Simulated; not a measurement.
**HfTe2: equation of state with LDA**

Crystal: HfTe2.

```
Hf Te
1.0
     3.99240    0.00000    0.00000
    -1.99620    3.45752    0.00000
     0.00000    0.00000    7.03236
Hf Te
1 2
Cartesian
  0.0000 0.0000 0.0000
  1.9962 1.1525 5.2933
  0.0000 2.3050 1.7391
```

The cell is a database's computed one.

```
Program             : unnamed code
Task                : equation of state
Functional          : LDA
Potentials or basis : all-electron LAPW, scalar-relativistic
Basis error allowed : 0.002 eV/atom
k mesh              : 8 × 8 × 4
Occupations         : fermi-dirac, width 0.05 eV
Spin                : no spin polarisation
```

```
Equilibrium volume                        : 30.41 Å³/atom (rough: see the caveat)
Bulk modulus at fixed shape and positions : 67 GPa (rough)
```

Energy against volume, from the lowest point:
```tsv
volume (Å³/atom)	energy (meV/atom)
30.416	0.00
31.063	2.80
31.711	10.81
32.358	23.47
33.005	40.33
33.652	60.96
34.299	84.95
```

All runs of the series together: 3 min on 2 threads of Intel(R) Xeon(R) Processor @ 2.50GHz (Skylake/Cascade Lake) (shared host).

Caveat: the minimum lies near or beyond the end of the volumes run; the cell was scaled at fixed shape and fractional positions, which overstates the stiffness of a crystal with free parameters, most of all of layers and chains. The run has no spin-orbit coupling, so splittings on Hf, Te are missing.
